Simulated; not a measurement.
# Sb: pressure as volume per atom varies

All results are calculated. Periodic Kohn-Sham DFT of a crystal at fixed atoms; pressure and stress are positive in compression; the energy is the free energy less that of spherical unpolarised free atoms; site moments are those in the method's own spheres, positive along +z.

Cell of the first row (space group I4/mmm, No. 139):
```
CELL_PARAMETERS angstrom
-1.47430 1.47430 2.42940
1.47430 -1.47430 2.42940
1.47430 1.47430 -2.42940
ATOMIC_POSITIONS crystal
Sb 0.00000 0.00000 0.00000
```

Settings of every row: method frozen-core PAW; functional PBE; relativity scalar; k mesh 19x19x19; filling fermi-dirac; smearing width 0.05 eV; wave cutoff 420 eV; paw set soft_2.

Atom start moment: 0 on all atoms.

Limits: all rows lie far from zero pressure; no spin-orbit coupling on heavy atoms.

```
row  volume per atom (Å³)  pressure (GPa)
  1                21.121          28.863
  2                 21.57          25.328
  3                 22.02          22.139
  4                22.244          20.658
  5                22.469          19.247
  6                22.694          17.905
  7                22.918               ?
  8                23.368           14.27
  9                23.817           12.14
```

Question: what pressure should row 7 give?

Worked fit of pressure. Take u = (V_r/V)^(2/3) − 1 with V_r = 22.357 Å³ an atom, which is twice the finite (Eulerian) strain; such expansions in the strain, on which the Birch-Murnaghan equation of state is built, carry the rest volume and the bulk modulus. The shown rows have u = 0.03864, 0.02418, 0.01018, 0.00338, -0.00333, -0.00992, -0.02905, -0.0413. Least squares give pressure = 19.9403 + 210.503 × u + 525.1 × u² GPa; a straight line predicts inner rows, each left out in turn, worse (root mean square 0.27 against 0.0054 GPa). The rows lie off it by 0.005, -0.009, 0.001, 0.000, 0.002, 0.001, 0.002, -0.002 (root mean square 0.0039 GPa). The withheld row has u = -0.01639, so the fit gives 19.9403 + 210.503 × (-0.01639) + 525.1 × (-0.01639)² = 16.631 GPa.

The calculation gave 16.629 GPa. The fit lies 0.002 GPa (0.012 % of the column's range) above it; its largest miss of a shown row is 0.009 GPa.

Timing: 9 timed runs behind this took 4.5 to 13 s of wall time each (median 6.8 s), on one thread of Intel Xeon 6975P-C (Granite Rapids) or Intel Xeon Platinum 8488C (Sapphire Rapids). Launch command: `dft run input.yaml --threads 1 --pin off --max-ram 3072MiB --backend cpu --events-out ev --progress --plain --runs-dir out`. The hosts were shared, and the program was a development build.
